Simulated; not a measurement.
# KMnF3 (Pm-3m): notebook

Runs on KMnF3. Level: PBEsol+U. Tasks: relaxation of cell and atoms.

Everything below comes from runs of the program. Logs are shortened: lines on timing, memory, paths and dates and some standing lists are left out, and cuts for length are marked.

## (1) The crystal as given

It takes space group Pm-3m (No. 221, cubic). Conventional cell: a = 4.189 Å, b = 4.189 Å, c = 4.189 Å, α = 90.00°, β = 90.00°, γ = 90.00°. Mn (site symmetry m-3m) is surrounded by 6 F at 2.09 Å. K (site symmetry m-3m) is surrounded by 12 F at 2.96 Å. F (site symmetry 4/mmm) is surrounded by 2 Mn at 2.09 Å.

## (2) Relaxation of cell and atoms, PBEsol+U, collinear spin, ferromagnetic start

input.yaml reads:

```yaml
crystal:
  lattice:
    - [4.1893, 0.0, 0.0]
    - [0.0, 4.1893, 0.0]
    - [0.0, 0.0, 4.1893]
  atoms:
    - { symbol: Mn, position: [0.0, 0.0, 0.0], spin: 4.0 }
    - { symbol: K, position: [0.5, 0.5, 0.5] }
    - { symbol: F, position: [0.0, 0.0, 0.5] }
    - { symbol: F, position: [0.0, 0.5, 0.0] }
    - { symbol: F, position: [0.5, 0.0, 0.0] }
hamiltonian:
  xc: pbesol
  pseudopotentials: { kind: paw }
  hubbard: { sites: [{ species: Mn, l: d, u_eff: 1.0 }] }
magnetization:
  spin_polarized: true
kpoints:
  mp_grid: { grid: [6, 6, 6] }
scf:
  occupations: { method: fermi_dirac, width: 0.05 }
output:
  forces: true
  stress: true
  eigenvalues: true
relax:
  f_tol: 0.01
  max_steps: 40
  cell: { stress_tol: 0.05 }
```

Potentials or basis: built-in PAW.

On the command line:

```bash
$ dft run input.yaml --threads 2 --pin off --max-ram 5632MiB --backend cpu --events-out ev --progress --plain --runs-dir out
```

What it wrote:

```text
Warning: RAYON_NUM_THREADS=2 ignored (pool sized by the plan → 2); use --threads N
Mn: projections on atomic orbitals take those of the free atom [Ne] 3s2 3p6 3d5 4s2, of charge +0.00 (hamiltonian.pseudopotentials.projection_atoms); the dataset's partial waves leave at most 9.0e-7 of an orbital's norm unspanned inside its sphere
K: projections on atomic orbitals take those of the free atom [Ne] 3s2 3p6 4s1, of charge +0.00 (hamiltonian.pseudopotentials.projection_atoms); the dataset's partial waves leave at most 2.3e-7 of an orbital's norm unspanned inside its sphere
F: projections on atomic orbitals take those of the free atom [He] 2s2 2p5, of charge +0.00 (hamiltonian.pseudopotentials.projection_atoms); the dataset's partial waves leave at most 1.6e-8 of an orbital's norm unspanned inside its sphere
Engine: dft, x86_64-unknown-linux-gnu
Pseudopotentials: kind: paw
Pseudopotential: Mn, paw, valence charge 15, recommended cutoff 420 eV (normal), Mn.paw
Pseudopotential: K, paw, valence charge 9, recommended cutoff 420 eV (normal), K.paw
Pseudopotential: F, paw, valence charge 7, recommended cutoff 420 eV (normal), F.paw
Functional definition: PBEsol
  exchange = pbesol_x
  correlation = pbesol_c
Crystal: 5 atoms, lattice volume = 73.523 Å³
Basis set: ecut = 420 eV, 1419 PW (Γ), exchange–correlation on 60×60×60 points (8 copies of the dense FFT grid, shifted against one another)
Bands: 30, of which v1, the nominal top of the filled ones, is band 23 counted from 1 (22 counted from 0)
Symmetry: 48 space group operations
Space group: Pm-3m (ITA 221), of the structure as read, at distance tolerance 4.2e-5 Å
Magnetic group: BNS 221.92 (UNI 1594), of the structure as read, at distance tolerance 4.2e-5 Å
k-points: 20 of 216
Non-local potential: Mn, projectors of the file, l = 0: 3, l = 1: 2, l = 2: 3, l = 3: 1
Non-local potential: K, projectors of the file, l = 0: 3, l = 1: 2, l = 2: 2
Non-local potential: F, projectors of the file, l = 0: 2, l = 1: 2, l = 2: 1
PAW form: soft (Blöchl's): semilocal exchange-correlation on the pseudo side does not see the compensation charge
PAW frozen core: Mn, regenerated for the run's functional, and the local potential with it (the file was generated under x = pbe(κ = 0.804, μ = 0.2195149727645171), c = pbe(β = 0.06672455060314922))
PAW frozen core: K, regenerated for the run's functional, and the local potential with it (the file was generated under x = pbe(κ = 0.804, μ = 0.2195149727645171), c = pbe(β = 0.06672455060314922))
PAW frozen core: F, regenerated for the run's functional, and the local potential with it (the file was generated under x = pbe(κ = 0.804, μ = 0.2195149727645171), c = pbe(β = 0.06672455060314922))
PAW one-centre angular grid: Mn, 590 points (default); XC on 64 Gauss nodes
PAW one-centre angular grid: K, 110 points (default); XC on 64 Gauss nodes
PAW one-centre angular grid: F, 110 points (default); XC on 64 Gauss nodes
Initial density: superposition of atomic densities (chi_scale 0.1, normalization cell, long waves kept (reshape's long-wave potential 0.00 eV rms))
Starting moments: Σ|m| = 4 μB on 1 of 5 sites
Initial wavefunctions: pseudopotential atomic-orbital guess
Functional: x = pbesol(κ = 0.804, μ = 0.12345679012345678), c = pbesol(β = 0.046)
SCF iter   1: F=—  HF=-7812.033007 eV  |F-HF|=—  |Δ(HF+E_count)|=         —  Δρ=4.41e-1 (↑2.08e-1 ↓4.41e-1)  dr2=2.92e2  dr2_m=1.31e1  M=0.999 μB ∫|m|=0.999 μB  β_m=0.30  ethr=3.10e-3  ⟨swp⟩=6.3  Hψ=5143  notcnv=0
preconditioner: auto → Kerker (q_TF=auto, 2.514 Å⁻¹)  [metal: Δε(μ)=0.008 eV  Ē_g=12.913 eV  σ=0.050 eV  W_gap=0.04  n_scr=18 (ndim 8)  ℏωp=25.6 eV  f_vac=0.013  D(μ)=10.99/eV (n_scr^D=178)]
spin=Collinear: Kerker preconditioning applied to the charge; magnetization (m = ρ↑ − ρ↓) channel mixes plain (no charge-response kernel on spin).
SCF iter   2: F=—  HF=-7792.000321 eV  |F-HF|=—  |Δ(HF+E_count)|=    2.00e1  Δρ=1.33e-1 (↑6.43e-2 ↓1.33e-1)  dr2=1.24e1  dr2_m=2.52e0  M=4.792 μB ∫|m|=4.792 μB  β_m=1.00  ethr=3.10e-3  ⟨swp⟩=4.6  Hψ=3949  notcnv=0  defer=42
SCF iter   3: F=—  HF=-7789.695139 eV  |F-HF|=—  |Δ(HF+E_count)|=    2.31e0  Δρ=5.34e-2 (↑2.98e-2 ↓5.34e-2)  dr2=2.52e0  dr2_m=2.99e-1  M=5.000 μB ∫|m|=5.000 μB  β_m=1.00  ethr=3.10e-3  ⟨swp⟩=3.3  Hψ=2887  notcnv=0  defer=45
SCF iter   4: F=—  HF=-7789.592912 eV  |F-HF|=—  |Δ(HF+E_count)|=   1.02e-1  Δρ=2.24e-2 (↑2.24e-2 ↓1.40e-2)  dr2=5.72e-1  dr2_m=9.46e-2  M=5.000 μB ∫|m|=5.001 μB  β_m=0.30  ethr=3.10e-3  ⟨swp⟩=3.3  Hψ=2793  notcnv=0  defer=85
Mixer restart at iter 4: flushing history
spin-set hold released at iteration 4 (site moments contracting): the magnetisation degrees of freedom join the quasi-Newton model from the next iteration; the mixer history was flushed
[... 115 lines left out ...]
SCF iter   7: F=—  HF=-7790.070856 eV  |F-HF|=—  |Δ(HF+E_count)|=   1.79e-3  Δρ=1.74e-3 (↑1.71e-3 ↓1.74e-3)  dr2=1.87e-2  dr2_m=5.06e-5  M=5.000 μB ∫|m|=5.004 μB  β_m=0.81  ethr=1.38e-4  ⟨swp⟩=2.9  Hψ=2247  notcnv=0  defer=52
SCF iter   8: F=—  HF=-7790.067941 eV  |F-HF|=—  |Δ(HF+E_count)|=   2.92e-3  Δρ=5.65e-4 (↑5.25e-4 ↓5.65e-4)  dr2=1.50e-3  dr2_m=2.20e-5  M=5.000 μB ∫|m|=5.004 μB  β_m=0.90  ethr=4.16e-5  ⟨swp⟩=2.8  Hψ=2084  notcnv=0  defer=52
SCF iter   9: F=—  HF=-7790.067522 eV  |F-HF|=—  |Δ(HF+E_count)|=   4.18e-4  Δρ=2.54e-4 (↑2.54e-4 ↓2.23e-4)  dr2=1.90e-4  dr2_m=4.99e-6  M=5.000 μB ∫|m|=5.004 μB  β_m=0.92  ethr=3.33e-6  ⟨swp⟩=2.5  Hψ=1962  notcnv=0  defer=52
SCF iter  10: F=—  HF=-7790.067533 eV  |F-HF|=—  |Δ(HF+E_count)|=   1.10e-5  Δρ=1.44e-4 (↑1.44e-4 ↓1.05e-4)  dr2=4.10e-5  dr2_m=1.33e-6  M=5.000 μB ∫|m|=5.004 μB  β_m=0.96  ethr=4.22e-7  ⟨swp⟩=2.0  Hψ=1873  notcnv=0  defer=52
SCF iter  11: F=—  HF=-7790.067548 eV  |F-HF|=—  |Δ(HF+E_count)|=   1.52e-5  Δρ=3.22e-5 (↑2.83e-5 ↓3.22e-5)  dr2=5.58e-6  dr2_m=5.44e-8  M=5.000 μB ∫|m|=5.004 μB  β_m=0.98  ethr=9.10e-8  ⟨swp⟩=2.2  Hψ=2018  notcnv=0  defer=52
SCF iter  12: F=—  HF=-7790.067554 eV  |F-HF|=—  |Δ(HF+E_count)|=   5.25e-6  Δρ=1.26e-5 (↑1.26e-5 ↓7.97e-6)  dr2=2.17e-7  dr2_m=1.09e-8  M=5.000 μB ∫|m|=5.004 μB  β_m=0.99  ethr=1.24e-8  ⟨swp⟩=2.0  Hψ=1741  notcnv=0  defer=52
SCF iter  13: F=-7790.067554 eV  HF=-7790.067554 eV  |F-HF|=1.83e-8  |Δ(HF+E_count)|=   5.36e-7  Δρ=6.04e-6 (↑6.04e-6 ↓3.68e-6)  dr2=3.73e-8  dr2_m=2.98e-9  M=5.000 μB ∫|m|=5.004 μB  ethr=2.22e-10  ⟨swp⟩=2.5  Hψ=2341  notcnv=0
SCF 1 converged in 13 iterations: F = -7790.067554 eV  dr2 = 3.73e-8
a single-point calculation of the run's input, under the relaxation's own `scf.mixing.negative_modes` where the relaxation goes by `scf.lower_state_search: light` itself or types `scf.max_iter`, was made at the relaxed geometry, from the atoms, in 13 SCF iterations in all. It converged +0.0 meV from the relaxation's final energy, with moments (4.16, 0.00, 0.07, 0.07, 0.07 Bohr magnetons, atom by atom), which does not count as lower, and the relaxation's result stands. No further magnetic order was relaxed to its end, and one can end lower (see `relax.adjacent_minimum`).
SCF converged after 5 iterations
Magnetization: 5.0000 μB (25.0000 up, 20.0000 down)
Absolute magnetization: 5.0041 μB (∫|ρ↑−ρ↓|, with the PAW one-centre terms)
Spin contamination: 0.0037 ħ² per cell (⟨S²⟩ above its minimum at these occupations)
Per-site moments (μB) at R_I (Å): [(4.162796411315278, 0.8637916190260696), (0.0006159073479913616, 1.2215858226908811), (0.07166279335730104, 0.8637916190260696), (0.0716627933573006, 0.8637916190260696), (0.07166279335730108, 0.8637916190260696)]
Free energy (F): -7790.067554 eV
Harris-Foulkes:  -7790.067554 eV  (|F-HF|=7.28e-12)
Internal energy: -7790.067554 eV  (E = F + TS)
E sigma→0 (E₀):  -7790.067554 eV
Entropy (-TS):   -0.000000 eV (-0.000 meV/atom)
Fermi energy:    7.830009 eV
--- Per-component energies (eV) ---
  E_band       = -524.609507
  E_kinetic    = 1170.756971
  E_local      = -4949.930132  (includes V_loc(G=0)·N_el)
  E_nonlocal   = 493.184269
  E_hartree    = 1955.040634
  E_xc         = -478.844227
  E_vxc        = -608.441276  (∫ρ·V_xc dr)
  E_hubbard    = 0.136481  (on-site DFT+U / exact-exchange correction)
  E_vhub       = -2.355681  (the Hubbard potential's part of the band-sum identity)
  E_paw        = -2622.155509  (= ΣΔE_a)
  E_vpaw       = -537.910711  (= ΣTr[D̂ρ^β])
  E_aug_tail   = 0.006037  (compensation charges beyond the density's cutoff)
  E_ewald      = -3358.666941
  E_core_change = 0.404863  (= ΣΔE_core)
  E_smearing   = -0.000000  (= −TS)
  E_closure    = -0.000000  (closes the sum)
  Σ components = -7790.067554   (vs F -7790.067554, Δ=0.00e0)
--- Forces (eV/Å), atoms counted from 1 ---
  atom   1  Mn    -0.00000000    -0.00000000     0.00000000
  atom   2  K     -0.00000000    -0.00000000    -0.00000000
  atom   3  F      0.00000000    -0.00000000     0.00000000
  atom   4  F     -0.00000000    -0.00000000     0.00000000
  atom   5  F     -0.00000000    -0.00000000     0.00000000
  max |Σ_I F_I| component: 5.26e-30 eV/Å
--- Stress (GPa, compression-positive) ---
       -0.034891       0.000000       0.000000
        0.000000      -0.034891       0.000000
        0.000000       0.000000      -0.034891
  P = ⅓ Tr σ = -0.0349 GPa (-0.349 kbar)
--- Band table (eV; the first three rows and the last of 40) ---
  k-point 0 ↑: bands = ["-73.9418", "-42.8461", "-42.8461", "-42.8461", "-23.1565", "-17.1885", "-16.7679", "-16.7679", "-6.7013", "-6.7013", "-6.7013", "0.3500", "0.3500", "0.3500", "1.9863", "1.9863", "1.9863", "2.1480", "2.1480", "2.1480", "4.0610", "4.0610", "4.0610", "4.7504", "4.7504", "8.4844", "12.4185", "12.4185", "14.7321", "14.7321"]
  k-point 1 ↑: bands = ["-73.9418", "-42.8467", "-42.8461", "-42.8461", "-23.1533", "-17.1613", "-16.7763", "-16.7666", "-6.7047", "-6.6943", "-6.6943", "0.1315", "0.3755", "0.3755", "1.8284", "1.8368", "1.8368", "1.9393", "2.0901", "2.0901", "4.0654", "4.2606", "4.2606", "4.7518", "5.1356", "8.9494", "12.6048", "12.6155", "14.6887", "14.6887"]
  k-point 2 ↑: bands = ["-73.9418", "-42.8480", "-42.8460", "-42.8460", "-23.1469", "-17.1051", "-16.7940", "-16.7640", "-6.7112", "-6.6803", "-6.6803", "-0.3032", "0.4428", "0.4428", "1.4216", "1.5216", "1.5216", "1.8505", "2.0401", "2.0401", "4.0741", "4.5976", "4.5976", "4.7544", "5.6598", "10.1479", "12.5813", "13.0328", "14.6056", "14.6056"]
  k-point 19 ↓: bands = ["-68.9370", "-37.9377", "-37.9377", "-37.9377", "-23.1268", "-16.6563", "-16.6563", "-16.6563", "-6.8141", "-6.8141", "-6.8141", "-0.6836", "0.8683", "0.8683", "1.0215", "1.0215", "1.0215", "2.6144", "2.6144", "2.6144", "10.1496", "10.1496", "10.1496", "11.6556", "11.6556", "12.6157", "12.6157", "12.6157", "15.2296", "15.9692"]
--- Relaxed structure (2 steps of the walk, 2 accepted, 1 SCFs on fresh bases) ---
  F+E_penalty+E_count = -7790.06755432 eV   max|allowed force component| = 4.076e-30 eV/Å   (the final SCF, on the basis selected at the relaxed cell)
  cell:  # Å, volume = 73.4590 Å³
    - [4.188080577096095, -8.024708101613482e-36, -1.6049416203226965e-35]
    - [-8.024708101613482e-36, 4.188080577096095, -8.024708101613482e-36]
    - [-1.6049416203226965e-35, -8.024708101613482e-36, 4.188080577096095]
  atoms:
    - { symbol: Mn, position: [3.591609025499553e-38, -2.0202800768434983e-38, -5.986015042499259e-39] }
    - { symbol: K, position: [0.5, 0.5, 0.5] }
    - { symbol: F, position: [-8.380421059498971e-38, -1.272028196531084e-38, 0.5] }
    - { symbol: F, position: [-8.380421059498955e-38, 0.5, -2.4692312050309514e-38] }
    - { symbol: F, position: [0.5, -2.3944060169997014e-38, -2.4692312050309347e-38] }
```

It took 5.5 s on 2 threads of AMD EPYC 9R45 (Zen 5), shared host; peak memory 0.5 GiB.

What came out:

```yaml
Free_energy: -7790.0676 eV
Relaxed_volume: 14.69 Å³/atom
Relaxed_cell: a = 4.188 Å, b = 4.188 Å, c = 4.188 Å, α = 90.00°, β = 90.00°, γ = 90.00°
Space_group_after_relaxing_to_0.05_Å: Pm-3m (No. 221)
Energy_gained_by_relaxing: 0.0 meV/atom
Ionic_steps: 4
Pressure_after_relaxing: 0.0 GPa
Band_gap_on_the_k_mesh: 1.45 eV, indirect (least direct gap 2.74 eV)
Net_moment: 5.00 μB per cell
Absolute_moment: 5.00 μB per cell
Site_moments: Mn +4.16; K +0.00; F +0.07 μB
```

Final structure:
```xyz
5
Lattice="4.1881 0.0000 0.0000 0.0000 4.1881 0.0000 0.0000 0.0000 4.1881" Properties=species:S:1:pos:R:3 pbc="T T T"
Mn    0.0000    0.0000    0.0000
K     2.0940    2.0940    2.0940
F     0.0000    0.0000    2.0940
F     0.0000    2.0940    0.0000
F     2.0940    0.0000    0.0000
```

Eigenvalues of the final occupation matrices:
```tsv
site	spin	trace	eigenvalues
site 1	1	4.98	0.99 0.99 1.00 1.00 1.00
site 1	2	0.27	0.03 0.03 0.03 0.09 0.09
```

Caveat: the magnetic or orbital state may not be the lowest; the plane-wave basis is chosen anew once the cell has moved, so the energies of steps on either side of that aren't comparable; the pressure holds a Pulay correction of +0.5 GPa for the finite cutoff; a cell with one magnetic atom can't hold antiferromagnetic order, which such compounds often take; the PAW data sets come from PBE, with cores solved anew for the run's functional, which leaves a small shift of forces and pressure.

## (3) Relaxation of cell and atoms, PBEsol+U, collinear spin, ferromagnetic start

Edit input.yaml of step 2 so:

```diff
@@ -14,3 +14,3 @@
   pseudopotentials: { kind: paw }
-  hubbard: { sites: [{ species: Mn, l: d, u_eff: 1.0 }] }
+  hubbard: { sites: [{ species: Mn, l: d, u_eff: 2.0 }] }
 magnetization:
```

Potentials or basis: built-in PAW.

On the command line:

```bash
$ dft run input.yaml --threads 2 --pin off --max-ram 5632MiB --backend cpu --events-out ev --progress --plain --runs-dir out
```

Run time: 6.5 s. Hardware: 2 threads of AMD EPYC 9R45 (Zen 5), shared host; peak memory 0.51 GiB.

The run converged. Its results:

```yaml
Free_energy: -7789.9358 eV
Relaxed_volume: 14.75 Å³/atom
Relaxed_cell: a = 4.194 Å, b = 4.194 Å, c = 4.194 Å, α = 90.00°, β = 90.00°, γ = 90.00°
Space_group_after_relaxing_to_0.05_Å: Pm-3m (No. 221)
Energy_gained_by_relaxing: 0.0 meV/atom
Ionic_steps: 5
Pressure_after_relaxing: 0.0 GPa
Band_gap_on_the_k_mesh: 1.82 eV, indirect (least direct gap 3.52 eV)
Net_moment: 5.00 μB per cell
Absolute_moment: 5.00 μB per cell
Site_moments: Mn +4.18; K +0.00; F +0.06 μB
```

Final structure:
```
Mn K F
1.0
     4.19360    0.00000    0.00000
     0.00000    4.19360    0.00000
     0.00000    0.00000    4.19360
Mn K F
1 1 3
Direct
  0.00000 0.00000 0.00000
  0.50000 0.50000 0.50000
  0.00000 0.00000 0.50000
  0.00000 0.50000 0.00000
  0.50000 0.00000 0.00000
```

Levels at points of the mesh, in eV from the valence-band top:
Spin up:
```csv
k point,band 21,band 22,band 23,band 24,band 25,band 26,band 27,band 28,band 29,band 30
"(0.00, 0.00, 0.00)",-3.16,-3.16,-3.16,-2.46,-2.46,1.82,5.79,5.79,8.09,8.09
"(0.00, 0.00, -0.50)",-3.14,-2.45,-2.36,-2.36,-1.23,4.82,4.99,6.62,7.92,7.92
"(0.00, -0.50, -0.50)",-2.36,-2.36,-2.06,-1.95,0.00,5.81,6.87,7.04,7.04,8.32
"(-0.50, -0.50, -0.50)",-2.03,-2.03,-2.03,0.00,0.00,5.63,5.63,5.63,8.50,8.71
```
Spin down:
```tsv
k point	band 17	band 18	band 19	band 20	band 21	band 22	band 23	band 24
(0.00, 0.00, 0.00)	-4.51	-4.34	-4.34	-4.34	2.42	3.02	3.02	3.02
(0.00, 0.00, -0.50)	-4.80	-4.69	-4.46	-4.46	3.10	3.53	3.53	3.78
(0.00, -0.50, -0.50)	-4.91	-4.77	-4.77	-4.02	3.52	3.52	3.85	3.90
(-0.50, -0.50, -0.50)	-5.57	-4.00	-4.00	-4.00	3.89	3.89	3.89	5.31
```

Eigenvalues of the final occupation matrices:
```tsv
site	spin	trace	eigenvalues
site 1	1	4.98	0.99 0.99 1.00 1.00 1.00
site 1	2	0.25	0.03 0.03 0.03 0.08 0.08
```

Caveat: the magnetic or orbital state may not be the lowest; the plane-wave basis is chosen anew once the cell has moved, so the energies of steps on either side of that aren't comparable; the pressure holds a Pulay correction of +0.5 GPa for the finite cutoff; a cell with one magnetic atom can't hold antiferromagnetic order, which such compounds often take; the PAW data sets come from PBE, with cores solved anew for the run's functional, which leaves a small shift of forces and pressure.

## (4) Relaxation of cell and atoms, PBEsol+U, collinear spin, ferromagnetic start

Edit input.yaml of step 3 so:

```diff
@@ -14,3 +14,3 @@
   pseudopotentials: { kind: paw }
-  hubbard: { sites: [{ species: Mn, l: d, u_eff: 2.0 }] }
+  hubbard: { sites: [{ species: Mn, l: d, u_eff: 3.0 }] }
 magnetization:
@@ -25,2 +25,6 @@
   eigenvalues: true
+  write_density: true
+  write_potential: true
+  elf: true
+  volumetric_format: npy
 relax:
```

On the command line:

```bash
$ dft run input.yaml --threads 2 --pin off --max-ram 5632MiB --backend cpu --events-out ev --progress --plain --runs-dir out
```

Wall time 8.9 s (2 threads of AMD EPYC 9R45 (Zen 5), shared host); peak memory 0.52 GiB.

It converged, with:

| Item | Value |
| --- | --- |
| Free energy | -7789.8139 eV |
| Relaxed volume | 14.82 Å³/atom |
| Relaxed cell | a = 4.201 Å, b = 4.201 Å, c = 4.201 Å, α = 90.00°, β = 90.00°, γ = 90.00° |
| Space group after relaxing (to 0.05 Å) | Pm-3m (No. 221) |
| Energy gained by relaxing | 0.3 meV/atom |
| Ionic steps | 7 |
| Pressure after relaxing | 0.0 GPa |
| Band gap on the k mesh | 2.17 eV, indirect (least direct gap 4.29 eV) |
| Net moment | 5.00 μB per cell |
| Absolute moment | 5.00 μB per cell |
| Site moments | Mn +4.20; K +0.00; F +0.06 μB |

Step by step:
```
step  energy change (eV)  largest force (eV/Å)  volume (Å³)
   1              0.0000                0.0000        73.52
   2              0.0004                0.0000        73.90
   3              0.0009                0.0000        74.06
   4             -0.0012                0.0000        74.06
   5             -0.0010                0.0000        74.12
   6             -0.0013                0.0000        74.12
   7             -0.0013                0.0000        74.12
```

Final structure:
```
CELL_PARAMETERS angstrom
4.20055 0.00000 0.00000
0.00000 4.20055 0.00000
0.00000 0.00000 4.20055
ATOMIC_POSITIONS crystal
Mn 0.00000 0.00000 0.00000
K 0.50000 0.50000 0.50000
F 0.00000 0.00000 0.50000
F 0.00000 0.50000 0.00000
F 0.50000 0.00000 0.00000
```

Levels at points of the mesh, in eV from the valence-band top:
Spin up:
```tsv
k point	band 22	band 23	band 24	band 25	band 26	band 27	band 28	band 29
(0.00, 0.00, 0.00)	-3.37	-3.37	-2.66	-2.66	2.17	6.17	6.17	8.44
(0.00, 0.00, -0.50)	-2.65	-2.41	-2.41	-1.29	5.15	5.36	7.00	8.29
(0.00, -0.50, -0.50)	-2.41	-2.14	-2.08	0.00	6.16	7.23	7.38	7.38
(-0.50, -0.50, -0.50)	-2.09	-2.09	0.00	0.00	6.00	6.00	6.00	8.85
```
Spin down:
| k point | band 18 | band 19 | band 20 | band 21 | band 22 | band 23 |
| --- | --- | --- | --- | --- | --- | --- |
| (0.00, 0.00, 0.00) | -3.94 | -3.94 | -3.94 | 2.77 | 3.80 | 3.80 |
| (0.00, 0.00, -0.50) | -4.29 | -4.07 | -4.07 | 3.89 | 4.30 | 4.30 |
| (0.00, -0.50, -0.50) | -4.37 | -4.37 | -3.62 | 4.29 | 4.29 | 4.58 |
| (-0.50, -0.50, -0.50) | -3.61 | -3.61 | -3.61 | 4.64 | 4.64 | 4.64 |

Eigenvalues of the final occupation matrices:
```csv
site,spin,trace,eigenvalues
site 1,1,4.99,0.99 0.99 1.00 1.00 1.00
site 1,2,0.24,0.03 0.03 0.03 0.08 0.08
```

Caveat: the magnetic or orbital state may not be the lowest; the plane-wave basis is chosen anew once the cell has moved, so the energies of steps on either side of that aren't comparable; the pressure holds a Pulay correction of +0.5 GPa for the finite cutoff; a cell with one magnetic atom can't hold antiferromagnetic order, which such compounds often take; the PAW data sets come from PBE, with cores solved anew for the run's functional, which leaves a small shift of forces and pressure. The state reached can hang on the start; a lower one may exist.

(Part 1 of 2 ends here.)
